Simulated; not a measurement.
Structure relaxation of Ag3O4

Theory: DFT PBE, scalar-relativistic, plane waves, PAW. Cutoff 420 eV, Γ-centred k mesh, Gaussian smearing, no spin polarisation in the final step.

This is the end of a relaxation of cell and atoms.

```yaml
crystal:
  lattice:
    - [3.80483, 0.00000, 0.00000]
    - [0.00000, 9.25830, 0.00000]
    - [-1.41901, 0.00000, 5.53150]
  atoms:
    - { symbol: Ag, position: [0.70517, 0.35883, 0.94844] }
    - { symbol: Ag, position: [0.29483, 0.85883, 0.55156] }
    - { symbol: Ag, position: [0.29483, 0.64117, 0.05156] }
    - { symbol: Ag, position: [0.70517, 0.14117, 0.44844] }
    - { symbol: Ag, position: [0.00000, 0.00000, 0.00000] }
    - { symbol: Ag, position: [0.00000, 0.50000, 0.50000] }
    - { symbol: O, position: [0.94102, 0.19181, 0.16837] }
    - { symbol: O, position: [0.05898, 0.69181, 0.33163] }
    - { symbol: O, position: [0.05898, 0.80819, 0.83163] }
    - { symbol: O, position: [0.94102, 0.30819, 0.66837] }
    - { symbol: O, position: [0.53803, 0.45732, 0.22938] }
    - { symbol: O, position: [0.46197, 0.95732, 0.27062] }
    - { symbol: O, position: [0.46197, 0.54268, 0.77062] }
    - { symbol: O, position: [0.53803, 0.04268, 0.72938] }
```

Formation energies are uncorrected and refer to the elements' standard structures at the same level (O₂ as a molecule).

(1) What space group does it have?

(2) How far does it lie from the elements in energy?

(3) Is it a metal?

Answers

(1) P2_1/c (No. 14). Conventional cell: a = 3.805 Å, b = 9.258 Å, c = 5.711 Å, β = 104.4°. Ag on Wyckoff site e (4 atoms of the primitive cell) has 4 O at 2.05–2.08 Å; around Ag on Wyckoff site a (2 atoms of the primitive cell) lie 4 O at 2.06–2.07 Å; O on Wyckoff site e (4 atoms of the primitive cell) is coordinated by 3 Ag at 2.05–2.07 Å; O on Wyckoff site e (4 atoms of the primitive cell) is coordinated by 3 Ag at 2.07–2.08 Å.

(2) -0.03 eV/atom.

(3) Yes, bands cross the Fermi level on the 10×4×8 mesh.

The final run used a 10×4×8 mesh on its 14-atom cell and 0.10 eV smearing. For metals, differences of a few meV/atom aren't resolved.

Cost: 3 runs of about 18 core-minutes in all, on Arm Neoverse V2 (shared hosts).